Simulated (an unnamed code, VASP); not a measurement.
**ZnSe (Stilleite) in two plane-wave programs**

Aim: how closely do two programs agree when they are given the same cell, functional and k mesh? The cell is taken from a series of runs on this material, whose earlier steps may have relaxed, scaled, displaced or heated it; both programs get it as it stands.

Program: the unnamed code. Level of theory: plane waves, with VASP 6.6.1 beside it; LDA. Results are calculated unless marked as measured.

## 1. Set-up

The structure is tetragonal, space group I-4m2 (No. 119). Conventional cell: a = 3.967 Å, b = 3.967 Å, c = 5.456 Å, α = 90.00°, β = 90.00°, γ = 90.00°. Zn has 4 Se at 2.41 Å nearest. Nearest to Se lie 4 Zn at 2.41 Å. Farther neighbours and most contacts between anions are not listed.

As a file:

```cif
data_structure
_symmetry_space_group_name_H-M 'P 1'
_symmetry_Int_Tables_number 1
_cell_length_a 3.9128
_cell_length_b 3.9128
_cell_length_c 3.9668
_cell_angle_alpha 59.542
_cell_angle_beta 59.542
_cell_angle_gamma 60.916
_cell_volume 42.93
loop_
_atom_site_label
_atom_site_type_symbol
_atom_site_fract_x
_atom_site_fract_y
_atom_site_fract_z
_atom_site_occupancy
Zn1 Zn 0.00000 0.00000 0.00000 1
Se2 Se 0.75000 0.75000 0.75000 1
```

## 2. VASP: zone-centre phonons, LDA

Second derivatives magnify differences that forces hide, and they need a tight electronic threshold.

Lines of VASP's logs that name or quote its potential files are left out.

Contents of INCAR:

```
SYSTEM = ZnSe
PREC = Accurate
ENCUT = 500
EDIFF = 1E-08
NELM = 120
ISMEAR = 0
SIGMA = 0.01
LREAL = .FALSE.
ALGO = Normal
GGA = PW92
NBANDS = 15
LORBIT = 11
LWAVE = .FALSE.
LCHARG = .FALSE.
ISIF = 2
IBRION = 8
LEPSILON = .TRUE.
LASPH = .TRUE.
GGA_COMPAT = .FALSE.
EFERMI = MIDGAP
KPAR = 2
```

Contents of POSCAR:

```
ZnSe
1.0
    0.0000000000      2.8049599860      2.7280019170
    2.8049599860      0.0000000000      2.7280019170
    2.8049599860      2.8049599860      0.0000000000
Zn Se
1 1
Direct
    0.0000000000      0.0000000000      0.0000000000
    0.7500000000      0.7500000000      0.7500000000
```

Contents of KPOINTS:

```
Automatic mesh
0
Gamma
12 12 12
0 0 0
```

PAW data sets: Zn and Se (LDA family, release 64).

Launch:

```
> mpirun -np 2 vasp_std
```

Numbers of over 12 decimals in the logs are rounded to 6 here.

The program printed:

```text
[banner, memory and clock lines left out]
running    2 mpi-ranks, on    1 nodes
 distrk:  each k-point on    1 cores,    2 groups
 distr:  one band on    1 cores,    1 groups

 POSCAR found type information on POSCAR ZnSe
 POSCAR found :  2 types and       2 ions
|                                                                             |
|               ----> ADVICE to this user running VASP <----                  |
|                                                                             |
|     You enforced a specific xc type in the INCAR file but a different       |
|     [... a line on the potential file left out ...]
|     I HOPE YOU KNOW WHAT YOU ARE DOING!                                     |
|                                                                             |

 LDA part: xc-table for (Slater(with rela. corr.)+PW92), standard interpolation
 POSCAR, INCAR and KPOINTS ok, starting setup
 FFT: planning ... GRIDC
 FFT: planning ... GRID_SOFT
 FFT: planning ... GRID
 WAVECAR not read
 entering main loop
       N       E                     dE             d eps       ncg     rms          rms(c)
DAV:   1     0.855391039816E+02    0.85539E+02   -0.87275E+03  4890   0.135E+03
DAV:   2    -0.221520892957E+01   -0.87754E+02   -0.82905E+02  5471   0.259E+02
DAV:   3    -0.763290438442E+01   -0.54177E+01   -0.53963E+01  5933   0.646E+01
DAV:   4    -0.767884412675E+01   -0.45940E-01   -0.45933E-01  5730   0.630E+00
DAV:   5    -0.767907668138E+01   -0.23255E-03   -0.23255E-03  6262   0.411E-01    0.534E+00
DAV:   6    -0.739727785205E+01    0.28180E+00   -0.59193E-01  7062   0.273E+01    0.402E+00
DAV:   7    -0.737060871620E+01    0.26669E-01   -0.16645E-01  5779   0.413E+00    0.166E+00
DAV:   8    -0.736621171977E+01    0.43970E-02   -0.36094E-03  7368   0.852E-01    0.432E-01
DAV:   9    -0.736564426088E+01    0.56746E-03   -0.96993E-04  5891   0.263E-01    0.584E-02
DAV:  10    -0.736566173435E+01   -0.17473E-04   -0.12006E-04  6120   0.120E-01    0.187E-02
DAV:  11    -0.736565447170E+01    0.72627E-05   -0.15690E-05  7369   0.656E-02    0.474E-03
DAV:  12    -0.736565449686E+01   -0.25160E-07   -0.26238E-06  5821   0.123E-02    0.120E-03
DAV:  13    -0.736565452018E+01   -0.23328E-07   -0.10085E-07  6087   0.275E-03    0.467E-04
DAV:  14    -0.736565452112E+01   -0.93405E-09   -0.80307E-10  3586   0.525E-04
   1 F= -.73656545E+01 E0= -.73656545E+01  d E =0.000000E+00
 Linear response reoptimize wavefunctions to high precision
DAV:   1    -0.736565452027E+01    0.84538E-09   -0.12408E-09  4517   0.700E-04
DAV:   2    -0.736565452028E+01   -0.72760E-11   -0.37224E-10  3026   0.143E-04
 Linear response G [H, r] |phi>, progress :
  Direction:   1
       N       E                     dE             d eps       ncg     rms
RMM:   1    -0.503365095073E+02   -0.50337E+02    0.19721E+02  8049   0.712E+01
RMM:   2    -0.531487809896E+02   -0.28123E+01   -0.99180E+00  8334   0.239E+01
RMM:   3    -0.533062045908E+02   -0.15742E+00   -0.45346E-01  8759   0.502E+00
RMM:   4    -0.533132851530E+02   -0.70806E-02   -0.23920E-02  9180   0.995E-01
RMM:   5    -0.533135617020E+02   -0.27655E-03   -0.17293E-03  9335   0.254E-01
RMM:   6    -0.533136353647E+02   -0.73663E-04    0.33602E-05  9480   0.694E-02
RMM:   7    -0.533136561171E+02   -0.20752E-04    0.52078E-05  9407   0.219E-02
RMM:   8    -0.533136625490E+02   -0.64319E-05    0.26834E-05  8286   0.752E-03
RMM:   9    -0.533136647734E+02   -0.22244E-05   -0.14857E-05  7314   0.280E-03
RMM:  10    -0.533136651982E+02   -0.42478E-06   -0.19303E-05  6740   0.124E-03
RMM:  11    -0.533136656897E+02   -0.49151E-06   -0.59860E-05  5926   0.644E-04
RMM:  12    -0.533136654397E+02    0.24997E-06   -0.28391E-05  5286   0.470E-04
RMM:  13    -0.533136650945E+02    0.34518E-06   -0.47947E-05  4758   0.383E-04
RMM:  14    -0.533136656730E+02   -0.57846E-06   -0.37023E-05  4330   0.374E-04
RMM:  15    -0.533136661838E+02   -0.51075E-06   -0.85382E-05  3986   0.350E-04
RMM:  16    -0.533136657297E+02    0.45408E-06   -0.42833E-05  3647   0.361E-04
 Linear response G [H, r] |phi>, progress :
  Direction:   2
       N       E                     dE             d eps       ncg     rms
RMM:   1    -0.470657818081E+02   -0.47066E+02    0.21530E+02  7954   0.718E+01
RMM:   2    -0.504724235929E+02   -0.34066E+01   -0.86234E+00  8265   0.228E+01
RMM:   3    -0.506208551987E+02   -0.14843E+00   -0.32602E-01  8685   0.452E+00
RMM:   4    -0.506288121673E+02   -0.79570E-02   -0.19472E-02  9233   0.909E-01
RMM:   5    -0.506291031340E+02   -0.29097E-03   -0.10008E-03  9302   0.226E-01
RMM:   6    -0.506291801328E+02   -0.76999E-04    0.44089E-05  9442   0.607E-02
RMM:   7    -0.506291963114E+02   -0.16179E-04    0.63567E-05  9354   0.192E-02
RMM:   8    -0.506292026052E+02   -0.62939E-05   -0.15315E-04  8221   0.650E-03
[...]
RMM:   7    -0.825349892038E+00    0.11795E-06   -0.40547E-07  5604   0.931E-04
RMM:   8    -0.825349908725E+00   -0.16687E-07   -0.33249E-07  5609   0.363E-04
RMM:   9    -0.825349886153E+00    0.22571E-07   -0.28106E-08  5038   0.168E-04
RMM:  10    -0.825349889658E+00   -0.35045E-08   -0.35251E-08  4088   0.838E-05
 change of polarisation eV/A/(eV/A) component  3 :     0.620    -0.396     1.651
 dielectric tensor                  component  3 :     2.614    -1.667     7.958
[...]
Direction:   3
       N       E                     dE             d eps       ncg     rms          rms(c)
RMM:   1    -0.759598141241E+00   -0.75960E+00   -0.30745E+00 11538   0.362E+00
RMM:   2    -0.824883281496E+00   -0.65285E-01   -0.13407E-02 14715   0.694E-01    0.137E+00
RMM:   3    -0.787584167048E+00    0.37299E-01   -0.22743E-02 14088   0.832E-01    0.740E-01
RMM:   4    -0.801166658224E+00   -0.13582E-01   -0.26251E-02 14755   0.867E-01    0.139E-01
RMM:   5    -0.808627258462E+00   -0.74606E-02   -0.11252E-03 14752   0.182E-01    0.284E-02
RMM:   6    -0.809400053453E+00   -0.77279E-03   -0.56263E-05 14117   0.452E-02    0.156E-02
RMM:   7    -0.809638265009E+00   -0.23821E-03   -0.54195E-06 14933   0.129E-02    0.118E-03
RMM:   8    -0.809653616578E+00   -0.15352E-04   -0.75432E-07 14705   0.248E-03    0.790E-04
RMM:   9    -0.809651740775E+00    0.18758E-05   -0.76969E-08 15365   0.854E-04    0.785E-05
RMM:  10    -0.809653558890E+00   -0.18181E-05   -0.61764E-08 12357   0.232E-04    0.444E-05
RMM:  11    -0.809654115250E+00   -0.55636E-06    0.33123E-07 10892   0.110E-04    0.825E-06
 change of polarisation eV/A/(eV/A) component  3 :     0.515     0.065     1.532
 dielectric tensor                  component  3 :     2.170     0.273     7.457
 Linear response DOF=           4
 Linear response progress:
  Degree of freedom:   1/  4
       N       E                     dE             d eps       ncg     rms          rms(c)
RMM:   1    -0.212987628756E+00   -0.21299E+00   -0.82730E-03 19992   0.207E+00
RMM:   2    -0.211118323435E+00    0.18693E-02   -0.25839E-03 22780   0.394E-01    0.910E-02
RMM:   3    -0.210886055346E+00    0.23227E-03   -0.37350E-05 25904   0.489E-02    0.546E-02
RMM:   4    -0.210603579445E+00    0.28248E-03   -0.16532E-05 26863   0.282E-02    0.270E-03
RMM:   5    -0.210620840255E+00   -0.17261E-04   -0.55834E-07 27575   0.521E-03    0.790E-04
RMM:   6    -0.210619943164E+00    0.89709E-06   -0.45755E-08 28025   0.102E-03    0.325E-04
RMM:   7    -0.210619691892E+00    0.25127E-06   -0.87701E-09 27688   0.303E-04    0.358E-05
RMM:   8    -0.210619354030E+00    0.33786E-06   -0.15263E-09 27598   0.101E-04    0.108E-05
RMM:   9    -0.210619353794E+00    0.23642E-09    0.22203E-10 28514   0.362E-05    0.376E-06
 first order change of Fermi-energy  -0.10076E-04
 force on displaced ion       1 direction 1 :  -6.443   0.000  -0.000
 Born effective charge ion    1 direction 1 :   1.991   0.000   0.000
 Linear response progress:
  Degree of freedom:   2/  4
       N       E                     dE             d eps       ncg     rms          rms(c)
RMM:   1    -0.212722868340E+00   -0.21272E+00   -0.64802E-03 11759   0.207E+00
RMM:   2    -0.210977725199E+00    0.17451E-02   -0.24441E-03 13330   0.383E-01    0.892E-02
RMM:   3    -0.210742303802E+00    0.23542E-03   -0.37148E-05 15169   0.483E-02    0.536E-02
RMM:   4    -0.210457451155E+00    0.28485E-03   -0.17447E-05 15527   0.292E-02    0.283E-03
RMM:   5    -0.210475508523E+00   -0.18057E-04   -0.64147E-07 16070   0.558E-03    0.782E-04
RMM:   6    -0.210473636283E+00    0.18722E-05   -0.36552E-08 16409   0.105E-03    0.328E-04
RMM:   7    -0.210473316602E+00    0.31968E-06   -0.66899E-09 16159   0.318E-04    0.373E-05
RMM:   8    -0.210473018608E+00    0.29799E-06   -0.55051E-10 16157   0.103E-04    0.115E-05
RMM:   9    -0.210473035157E+00   -0.16549E-07    0.17205E-10 16630   0.370E-05    0.415E-06
RMM:  10    -0.210473029551E+00    0.56064E-08    0.86640E-11 14913   0.140E-05    0.186E-06
 first order change of Fermi-energy  -0.64723E-04
 force on displaced ion       1 direction 3 :  -0.000  -0.000  -6.275
 Born effective charge ion    1 direction 3 :   0.000   0.000   1.905
 Linear response progress:
  Degree of freedom:   3/  4
       N       E                     dE             d eps       ncg     rms          rms(c)
RMM:   1    -0.826368635641E-01   -0.82637E-01    0.10604E-01 34666   0.178E+00
RMM:   2    -0.819914337320E-01    0.64543E-03   -0.32600E-03 22540   0.514E-01    0.123E-01
RMM:   3    -0.821718195134E-01   -0.18039E-03   -0.18446E-04 25218   0.106E-01    0.675E-02
RMM:   4    -0.824735959046E-01   -0.30178E-03   -0.44278E-05 25478   0.464E-02    0.837E-03
RMM:   5    -0.824793427591E-01   -0.57469E-05   -0.14823E-06 25697   0.929E-03    0.399E-03
RMM:   6    -0.824703063584E-01    0.90364E-05   -0.12412E-07 25603   0.245E-03    0.180E-03
RMM:   7    -0.824657802489E-01    0.45261E-05   -0.53649E-08 25699   0.938E-04    0.348E-04
RMM:   8    -0.824678506111E-01   -0.20704E-05   -0.69834E-09 26422   0.308E-04    0.492E-05
RMM:   9    -0.824680196191E-01   -0.16901E-06   -0.17482E-09 26827   0.982E-05    0.132E-05
RMM:  10    -0.824679256130E-01    0.94006E-07   -0.91785E-10 26689   0.243E-05    0.413E-06
RMM:  11    -0.824679369297E-01   -0.11317E-07   -0.14478E-09 23331   0.967E-06    0.217E-06
RMM:  12    -0.824679415198E-01   -0.45901E-08   -0.12750E-09 14821   0.491E-06    0.246E-07
 first order change of Fermi-energy   0.11449E-03
 force on displaced ion       2 direction 1 :  -6.503  -0.000  -0.000
 Born effective charge ion    2 direction 1 :  -1.996   0.000   0.000
 Linear response progress:
  Degree of freedom:   4/  4
       N       E                     dE             d eps       ncg     rms          rms(c)
RMM:   1    -0.824855938966E-01   -0.82486E-01    0.10334E-01 20070   0.176E+00
RMM:   2    -0.818561499707E-01    0.62944E-03   -0.32497E-03 13365   0.505E-01    0.120E-01
RMM:   3    -0.820255823800E-01   -0.16943E-03   -0.17662E-04 14702   0.103E-01    0.662E-02
RMM:   4    -0.823173342332E-01   -0.29175E-03   -0.39404E-05 14904   0.440E-02    0.805E-03
RMM:   5    -0.823252079343E-01   -0.78737E-05   -0.13029E-06 15050   0.834E-03    0.391E-03
RMM:   6    -0.823160173156E-01    0.91906E-05   -0.92798E-08 14878   0.215E-03    0.156E-03
RMM:   7    -0.823121051347E-01    0.39122E-05   -0.17264E-08 15030   0.804E-04    0.280E-04
RMM:   8    -0.823139776716E-01   -0.18725E-05   -0.34241E-09 15460   0.259E-04    0.366E-05
RMM:   9    -0.823141052388E-01   -0.12757E-06    0.18948E-09 15555   0.812E-05    0.106E-05
RMM:  10    -0.823140112162E-01    0.94023E-07    0.31778E-09 15444   0.211E-05    0.314E-06
RMM:  11    -0.823140196587E-01   -0.84425E-08    0.22719E-09 13710   0.808E-06    0.179E-06
 first order change of Fermi-energy   0.72872E-03
 force on displaced ion       2 direction 3 :  -0.000  -0.000  -6.356
 Born effective charge ion    2 direction 3 :   0.000   0.000  -1.910
 Born effective charges drift removed
 Linear response finished
```

From OUTCAR (step 2):

```text
ion  position               nearest neighbor table
   1  0.000  0.000  0.000-   2 2.41   2 2.41   2 2.41   2 2.41
   2  0.750  0.750  0.750-   1 2.41   1 2.41   1 2.41   1 2.41

  LATTYP: Found a body centered tetragonal cell.
 ALAT       =     3.9668124541
 C/A-ratio  =     1.3754126007

 Subroutine GETGRP returns: Found  8 space group operations
 (whereof  8 operations were pure point group operations)

The static configuration has the point symmetry D_2d.

 Found    163 irreducible k-points:

   k-points           NKPTS =    163   k-points in BZ     NKDIM =    163   number of bands    NBANDS=     15

   dimension x,y,z NGX =    30 NGY =   30 NGZ =   30
   dimension x,y,z NGXF=    60 NGYF=   60 NGZF=   60

   ENCUT  =  500.0 eV  36.75 Ry    6.06 a.u.   7.13  7.13  7.23*2*pi/ulx,y,z

   NELECT =      18.0000    total number of electrons

 k-points in reciprocal lattice and weights: Automatic mesh
   0.00000000  0.00000000  0.00000000       0.001
   0.08333333 -0.00000000  0.00000000       0.005
   0.16666667  0.00000000  0.00000000       0.005
   0.25000000 -0.00000000  0.00000000       0.005
   0.33333333 -0.00000000  0.00000000       0.005
   0.41666667  0.00000000  0.00000000       0.005
   0.50000000 -0.00000000  0.00000000       0.002
   0.08333333  0.08333333  0.00000000       0.001
   0.16666667  0.08333333  0.00000000       0.005
[...]
-0.33333333  0.16666667  0.50000000       0.002
  -0.25000000  0.25000000  0.50000000       0.001

 average (electrostatic) potential at core
       1 -37.8344       2 -61.7742

  Total        0.0925536      0.0925536      0.3609334      0.0000000      0.0000000      0.0000000
  in kB        3.4544263      3.4544263     13.4713043      0.0000000      0.0000000      0.0000000
  external PRESSURE =       6.7933856 kB  Pullay stress =       0.0000000 kB

  energy-cutoff  :      500.00
  volume of cell :       42.93
      direct lattice vectors                 reciprocal lattice vectors
     0.000000000  2.804959986  2.728001917    -0.178255662  0.178255662  0.183284329
     2.804959986  0.000000000  2.728001917     0.178255662 -0.178255662  0.183284329
     2.804959986  2.804959986  0.000000000     0.178255662  0.178255662 -0.183284329

 POSITION                                       TOTAL-FORCE (eV/Angst)
 -----------------------------------------------------------------------------------
      0.00000      0.00000      0.00000         0.000000      0.000000      0.000000
      4.20744      4.20744      4.09200        -0.000000     -0.000000      0.000000
 -----------------------------------------------------------------------------------
    total drift:                               -0.000000     -0.000000      0.000001

 MACROSCOPIC STATIC DIELECTRIC TENSOR (including local field effects in DFT)
 ------------------------------------------------------
           7.537578     0.000000     0.000000
           0.000000     7.537578     0.000000
           0.000000     0.000000     7.456874
 ------------------------------------------------------

 PIEZOELECTRIC TENSOR (including local field effects)  for field in x, y, z        (C/m^2)
          XX          YY          ZZ          XY          YZ          ZX
  --------------------------------------------------------------------------------
  x     0.00000     0.00000     0.00000     0.00000     0.66903     0.00000
  y     0.00000     0.00000     0.00000     0.00000     0.00000     0.66903
  z     0.00000     0.00000     0.00000     0.70815     0.00000     0.00000

 BORN EFFECTIVE CHARGES (including local field effects) (in |e|, cummulative output)
 ---------------------------------------------------------------------------------
 ion    1
    1     1.99377     0.00000     0.00000
    2     0.00000     1.99377     0.00000
    3     0.00000     0.00000     1.90758
 ion    2
    1    -1.99377     0.00000     0.00000
    2     0.00000    -1.99377     0.00000
    3     0.00000     0.00000    -1.90758

 Eigenvectors and eigenvalues of the dynamical matrix
 ----------------------------------------------------

   1 f  =    6.648978 THz    41.776759 2PiTHz  221.786023 cm-1    27.497950 meV
             X         Y         Z           dx          dy          dz
      0.000000  0.000000  0.000000     0.000000    0.738056    0.000000
      4.207440  4.207440  4.092003     0.000000   -0.674739    0.000000

   2 f  =    6.648978 THz    41.776759 2PiTHz  221.786023 cm-1    27.497950 meV
             X         Y         Z           dx          dy          dz
      0.000000  0.000000  0.000000     0.738056    0.000000    0.000000
      4.207440  4.207440  4.092003    -0.674739    0.000000    0.000000

   3 f  =    6.566991 THz    41.261623 2PiTHz  219.051248 cm-1    27.158881 meV
             X         Y         Z           dx          dy          dz
      0.000000  0.000000  0.000000     0.000000    0.000000    0.737433
      4.207440  4.207440  4.092003     0.000000    0.000000   -0.675421

   4 f/i=    0.015204 THz     0.095531 2PiTHz    0.507156 cm-1     0.062879 meV
             X         Y         Z           dx          dy          dz
      0.000000  0.000000  0.000000    -0.674739    0.000000    0.000000
      4.207440  4.207440  4.092003    -0.738056    0.000000    0.000000

   5 f/i=    0.015204 THz     0.095531 2PiTHz    0.507156 cm-1     0.062879 meV
             X         Y         Z           dx          dy          dz
      0.000000  0.000000  0.000000     0.000000   -0.674739    0.000000
      4.207440  4.207440  4.092003     0.000000   -0.738056    0.000000

   6 f/i=    0.021083 THz     0.132466 2PiTHz    0.703242 cm-1     0.087191 meV
             X         Y         Z           dx          dy          dz
      0.000000  0.000000  0.000000     0.000000    0.000000   -0.675421
      4.207440  4.207440  4.092003     0.000000    0.000000   -0.737433

 MACROSCOPIC STATIC DIELECTRIC TENSOR IONIC CONTRIBUTION
 ------------------------------------------------------
           2.588727     0.000000     0.000000
           0.000000     2.588727     0.000000
           0.000000     0.000000     2.428865
 ------------------------------------------------------

 ELASTIC MODULI CONTR FROM IONIC RELAXATION (kBar)
 Direction    XX          YY          ZZ          XY          YZ          ZX
 --------------------------------------------------------------------------------
 XX           0.0000      0.0000      0.0000      0.0000      0.0000      0.0000
 YY           0.0000      0.0000      0.0000      0.0000      0.0000      0.0000
 ZZ           0.0000      0.0000      0.0000      0.0000      0.0000      0.0000
 XY           0.0000      0.0000      0.0000   -240.6687     -0.0000     -0.0000
 YZ           0.0000      0.0000      0.0000     -0.0000   -246.6163     -0.0000
 ZX           0.0000      0.0000      0.0000     -0.0000     -0.0000   -230.5615
 --------------------------------------------------------------------------------

 PIEZOELECTRIC TENSOR IONIC CONTR  for field in x, y, z        (C/m^2)
          XX          YY          ZZ          XY          YZ          ZX
  --------------------------------------------------------------------------------
  x     0.00000     0.00000     0.00000    -0.00000    -0.75184    -0.00000
  y     0.00000     0.00000     0.00000    -0.00000    -0.00000    -0.72696
  z     0.00000     0.00000     0.00000    -0.71942    -0.00000    -0.00000
```

[end of part 1 of 2]

[Lines on the potential files, build, host, timing and source positions are cut from VASP's logs without a mark.]

[Logs are printed without paths, hosts, clocks, repeated set-up lines and the standing remarks that a program may print on its own settings, such as how far it seeks lower states.]

[Hosts, paths, dates, database ids (printed as entryN), source tags and the programs' standing remarks are cut or masked in the printed files.]

[VASP runs that did not converge can be left out without a line of their own.]
